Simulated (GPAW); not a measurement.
A run of GPAW 26.7.0 is set up as follows.

File run.py:

```python
from ase import Atoms
from ase.eos import EquationOfState
from ase.io import Trajectory
from ase.units import GPa
from gpaw import GPAW, PW

atoms = Atoms(['Ta', 'N'],
              cell=[[0.0, 2.211323, 2.211323],
                    [2.211323, 0.0, 2.211323],
                    [2.211323, 2.211323, 0.0]],
              scaled_positions=[[0.5, 0.5, 0.5],
                                [0.0, 0.0, 0.0]],
              pbc=True)

traj = Trajectory('eos.traj', 'w')
volumes, energies = [], []
for x in [0.94, 0.96, 0.98, 1.0, 1.02, 1.04, 1.06]:
    a = atoms.copy()
    a.set_cell(atoms.cell * x**(1 / 3), scale_atoms=True)
    calc = GPAW(mode=PW(800),
                xc='MGGA_X_R2SCAN+MGGA_C_R2SCAN',
                kpts={'size': (10, 10, 10), 'gamma': True},
                occupations={'name': 'fermi-dirac', 'width': 0.05},
                nbands=19,
                convergence={'density': 1e-05, 'energy': 1e-05},
                maxiter=150,
                txt=f'eos-{x:.2f}.txt')
    a.calc = calc
    energies.append(a.get_potential_energy(force_consistent=True))
    volumes.append(a.get_volume())
    p = -a.get_stress()[:3].mean() / GPa
    calc.write(f'eos-{x:.2f}.gpw')
    traj.write(a)
    print(f'{x:.2f} {volumes[-1]:10.4f} A^3 {energies[-1]:14.6f} eV {p:9.3f} GPa', flush=True)

v0, e0, B = EquationOfState(volumes, energies, eos='birchmurnaghan').fit()
print(f'V0 = {v0:.4f} A^3, E0 = {e0:.6f} eV, B0 = {B / GPa:.2f} GPa')
```

Potentials or basis: GPAW PAW data sets (gpaw-data 1.2.1), pw.

Launch:

```bash
$ OMP_NUM_THREADS=1 python run.py
```

Estimate the bulk modulus.

343 GPa (rough).

What does it give for the equilibrium volume?

10.65 Å³/atom (rough: see the caveat).

Energy against volume, from the lowest point:
| volume (Å³/atom) | energy (meV/atom) |
| --- | --- |
| 10.164 | 25.63 |
| 10.381 | 7.37 |
| 10.597 | 0.00 |
| 10.813 | 2.25 |
| 11.030 | 13.10 |
| 11.246 | 31.86 |
| 11.462 | 57.56 |

Caveat: the PAW data sets were made with another functional, which shifts forces and pressure a little. Spin-orbit coupling is left out, which matters for the levels of Ta.

The r2SCAN equation of state behind this (2 atoms in its input) took 5.6 min on one thread of Intel Xeon Platinum 8488C (Sapphire Rapids). The host was shared with other jobs.
